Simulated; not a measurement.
## How far is PAW off for CdTe?

```
Cd Te
1.0
     0.00000    3.03590    3.06656
     3.03590    0.00000    3.06656
     3.03590    3.03590    0.00000
Cd Te
1 1
Cartesian
  0.0000 0.0000 0.0000
  3.0359 3.0359 3.0666
```

Atom numbers follow the list: Cd1, Te2.

The conventional cell has a = 4.293 Å, b = 4.293 Å, c = 6.133 Å, α = 90.00°, β = 90.00°, γ = 90.00°. Cd (atom 1) is surrounded by 6 Te at 3.04 to 3.07 Å. Te (atom 2) is surrounded by 6 Cd at 3.04 to 3.07 Å.

The cell is the one relaxed in the Materials Project (mp-2388), not relaxed further here; entries there can be hypothetical. The listed cell was then made from it by scaling, straining or moving an atom.

Spin–orbit coupling is left out, though it moves levels of the heavy atoms by tenths of an eV or more.

Levels of theory: DFT, r2SCAN, PAW with the program's default frozen-core files, scalar-relativistic; DFT, r2SCAN, all-electron PAW with datasets made for the crystal, scalar-relativistic; DFT, r2SCAN, all-electron LAPW, scalar-relativistic.

For PAW: a Γ-centred 10×10×10 k mesh, Fermi–Dirac smearing of 0.03 eV, cutoff 500 eV, no spin polarisation; the PAW files were made with PBE, and the program remakes their frozen cores for this functional. The crystal-made all-electron datasets (AE datasets) take a cutoff of 260 eV at this cell. LAPW targets a basis error of 1 meV/atom. The runs share mesh, smearing and spin set-up. Plane-wave (PAW) pressures include the program's estimate of the Pulay term.

Stress and pressure are positive in compression.

The change that made this cell: x and y strained by -1 %, z held.

Spin–orbit coupling is left out, which moves gradients at and beside heavy atoms by some per cent and at worst by a factor of two.

In a metal, gradients converge slowly with the k mesh: the values move by tens of per cent from one mesh to another, at times in sign, so only the comparison on one mesh counts.

```tsv
quantity	PAW	AE datasets	LAPW
pressure (GPa)	-0.25	-0.25	-0.24
stress xx (GPa)	-0.06	-0.06	-0.05
stress zz (GPa)	-0.63	-0.63	-0.62
field gradient Vzz at Cd1 (10²¹ V/m²)	0.68	0.70	–
field gradient Vzz at Te2 (10²¹ V/m²)	-1.59	-1.60	–
```

PAW's pressure differs from the LAPW value by about 0.01 GPa or less.

Run times: 3 timed runs behind this (inputs of 2 atoms) took 16 to 31 s of wall time each, on one thread of Arm Neoverse V2. Launch command: `dft run input.yaml --threads 1 --pin off --max-ram 2048MiB --backend cpu --events-out ev --progress --plain --runs-dir out`. The hosts were shared, so the times are rough. The program was a development build.
